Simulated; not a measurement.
# Quadrupolar parameters in SiO2 at a changed volume

The cell is a diffraction structure from the COD, relaxed with PBE at fixed cell and then changed (volume scaled by 0.98, ions relaxed).

Space group P3_221 (No. 154); a = 4.8834, c = 5.3721 Å, γ = 120.00°.

```
site  Wyckoff  site symmetry       x       y       z
  Si       3a            .2.  0.4631  0.0000  0.6667
   O       6c              1  0.4081  0.2785  0.7757
```

One atom of each set is listed.

Computed with an electronic-structure code: DFT, PBE, plane waves and PAW, scalar-relativistic, 420 eV cutoff, Γ-centred 7×7×6 k-points, Fermi–Dirac smearing 0.02 eV.

Conventions: |V_zz| ≥ |V_yy| ≥ |V_xx|, η = (V_xx − V_yy)/V_zz, C_Q = eQV_zz/h.

¹⁷O: I = 5/2, Q = -25.58 mb. Q values from Pyykkö, Mol. Phys. 116, 1328 (2018).

(1) Which values are expected at the nuclei?

Answers

(1) 

```tsv
site	atoms	first shell	V_zz (10²¹ V/m²)	η	C_Q (MHz)
Si	3	4 O at 1.62–1.63 Å	0.57	0.70	–
O	6	2 Si at 1.62–1.63 Å, angle 139°	9.18	0.28	-5.68
```

At O V_zz runs parallel to the line that joins its two neighbours (within 1°).

Si has no stable isotope with a ground-state quadrupole moment in the table, so no C_Q is given.

The relaxation (5 steps) took 14 s of wall time (50 s of CPU time) and 0.55 GiB at its peak, on 4 threads of Intel Xeon Platinum 8259CL CPU @ 2.50GHz (Skylake/Cascade Lake) (x86_64; 16 cores open to the job, memory cap 8.0 GiB, no GPU), a shared host with a load of 0.7 a core.
